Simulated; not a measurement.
**BAs: a sublattice moved along a line**

All numbers below come from DFT PBE, scalar-relativistic, plane waves, PAW. The runs took a 420 eV cutoff, a Γ-centred 10×10×10 mesh and Gaussian smearing (0.05 eV). No spin polarisation. Energies are free energies at this smearing, counted from the undisturbed cell; pressure is positive in compression.

The undisturbed cell (as given, not relaxed at this level; it stands at 2.8 GPa):

```xyz
2
Lattice="0.0000 2.3885 2.3885 2.3885 0.0000 2.3885 2.3885 2.3885 0.0000" Properties=species:S:1:pos:R:3 pbc="T T T"
B     0.0000    0.0000    0.0000
As    3.5827    3.5827    3.5827
```

Every B atom is moved by x along the Cartesian unit vector (0.577, 0.577, 0.577); the cell and all other atoms stay fixed.

```
  x (Å)  ΔE (meV/cell) force along x on the moved atoms (eV/Å) pressure (GPa) gap on the mesh (eV)
-0.3000         1005.9                                     7.58            11.8                  0.00
-0.2250          528.5                                     5.20             7.4                  0.00
-0.1500          218.2                                     3.13             4.6                  0.40
-0.0750           50.5                                     1.40             3.2                  0.84
 0.0000            0.0                                     0.00             2.8                  1.18
 0.0750           42.9                                    -1.10             3.1                  0.54
 0.1500          156.7                                    -1.88             3.9                  0.00
 0.2250          318.7                                    -2.36             5.0                  0.00
 0.2625          408.5                                    -2.42             5.5                  0.00
 0.3000          501.5                                    -2.53             6.2                  0.00
```

Where the gap reads zero the k-mesh, chosen for the insulator, is on the coarse side.

Run times: 10 of the runs behind this (PBE single point; inputs of 2 atoms) took 3.2 to 11 s of wall time each (median 8.7 s), on one thread of AMD EPYC (Zen 3). Launch command: `dft run input.yaml --threads 1 --pin off --max-ram 2560MiB --backend cpu --events-out ev --progress --plain --runs-dir out`. The hosts were shared, so the times are rough. The program was a development build.
